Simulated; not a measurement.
ZrSnF6: what a change does to the field gradients

Base: a refined structure from the COD, its atoms then relaxed with PBE in this cell.

```yaml
crystal:
  lattice:
    - [6.61190, 0.00000, 0.00000]
    - [0.00000, 5.25030, 0.00000]
    - [-3.74101, 0.00000, 6.37641]
  atoms:
    - { symbol: Zr, position: [0.00000, 0.51871, 0.75000] }
    - { symbol: Zr, position: [0.00000, 0.48129, 0.25000] }
    - { symbol: Sn, position: [0.50000, 0.97832, 0.25000] }
    - { symbol: Sn, position: [0.50000, 0.02168, 0.75000] }
    - { symbol: F, position: [0.23636, 0.80359, 0.91440] }
    - { symbol: F, position: [0.76364, 0.80359, 0.58560] }
    - { symbol: F, position: [0.76364, 0.19641, 0.08560] }
    - { symbol: F, position: [0.23636, 0.19641, 0.41440] }
    - { symbol: F, position: [0.11547, 0.31261, 0.03272] }
    - { symbol: F, position: [0.88453, 0.31261, 0.46728] }
    - { symbol: F, position: [0.88453, 0.68739, 0.96728] }
    - { symbol: F, position: [0.11547, 0.68739, 0.53272] }
    - { symbol: F, position: [0.30194, 0.32153, 0.81042] }
    - { symbol: F, position: [0.69806, 0.32153, 0.68958] }
    - { symbol: F, position: [0.69806, 0.67847, 0.18958] }
    - { symbol: F, position: [0.30194, 0.67847, 0.31042] }
```

Atoms are numbered from 1 in the order listed; like atoms form one site, named after its first atom.

Computed with an electronic-structure code: DFT, PBE, plane waves and PAW, scalar-relativistic, 420 eV cutoff, Γ-centred 4×4×4 k-points, Fermi–Dirac smearing 0.02 eV.

Gradients in 10²¹ V/m²:

```json
{"site": "Zr", "atoms": "1, 2", "V_zz base": "-5.01", "η base": "0.20", "V_zz variant": "-3.10", "η variant": "0.31"}
{"site": "Sn", "atoms": "3, 4", "V_zz base": "-8.11", "η base": "0.34", "V_zz variant": "-7.73", "η variant": "0.44"}
{"site": "F5", "atoms": "5, 6, 7, 8", "V_zz base": "7.64", "η base": "0.36", "V_zz variant": "7.85", "η variant": "0.35"}
{"site": "F9", "atoms": "9, 10, 11, 12", "V_zz base": "6.04", "η base": "0.84", "V_zz variant": "-5.39", "η variant": "0.89"}
{"site": "F13", "atoms": "13, 14, 15, 16", "V_zz base": "9.84", "η base": "0.16", "V_zz variant": "9.61", "η variant": "0.15"}
```

Q: Which change was made?
A. z compressed by 4 %, ions relaxed
B. xy engineering shear strain of -1 %, ions relaxed
C. atom 9 (F) moved by 0.10 Å along (0.100, 0.000, 0.000) Å
D. volume scaled by 1.01, ions relaxed

A: A. The largest change of V_zz along a kept axis is on Zr, from -5.01 to -3.10. The whole tensor moves most on Sn, by 2.96 along its most changed direction. In per cent, |V_zz| changes by -38 on Zr, -5 on Sn, -2 to +3 on F (all sites that start above 0.5, bar those whose gradient vanishes or changes sign or whose main axis turns by over 40°). On Sn V_xx and V_yy change places (or their axes turn by over 50°), so the two values of η hide a larger change. On F9 the largest principal value lies along another axis in the second run, so the two V_zz can't be compared directly.

Without spin–orbit coupling (the program notes it for Sn and Zr) the gradients can shift by some per cent, and by up to a factor of two, as the program warns.
For the variant: At this changed cell the PBE pressure is 6 GPa.

Timing: 5 timed runs behind this (inputs of 16 atoms) took 37 to 71 s of wall time each (median 59 s), on one thread of AMD EPYC 9R45 (Zen 5). Launch command: `dft run input.yaml --threads 1 --pin off --max-ram 3072MiB --backend cpu --events-out ev --progress --plain --runs-dir out`. The hosts were shared with other jobs. The program was a development build.
